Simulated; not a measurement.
Crystal: PbS.

```
CELL_PARAMETERS angstrom
4.08970 0.00000 0.00000
-2.04485 3.54178 0.00000
0.00000 0.00000 3.78817
ATOMIC_POSITIONS crystal
Pb 0.00000 0.00000 0.00000
S 0.66667 0.33333 0.50000
```

Measurements of this composition are mostly on another form, of space group No. 225.

Program: an electronic-structure code. Alike in all runs: task band structure; potentials or basis all-electron LAPW, scalar-relativistic; no spin polarisation; cell as given; k mesh 8 × 8 × 7; cutoff (eV) 170; smearing fermi-dirac 0.05 eV; basis error allowed 0.001 eV/atom.

Problem. Order these runs on this cell by their pressure, lowest first.
A. level LDA
B. level PBEsol
C. level r2SCAN

Solution. A (-4.4 GPa), B (-2.8 GPa), C (-0.9 GPa).

Time and hardware: 3 timed runs behind this (inputs of 2 atoms) took 25 to 27 s of wall time each, on one thread of Intel Xeon at 2.7 GHz. The hosts were shared, and the program was a development build.
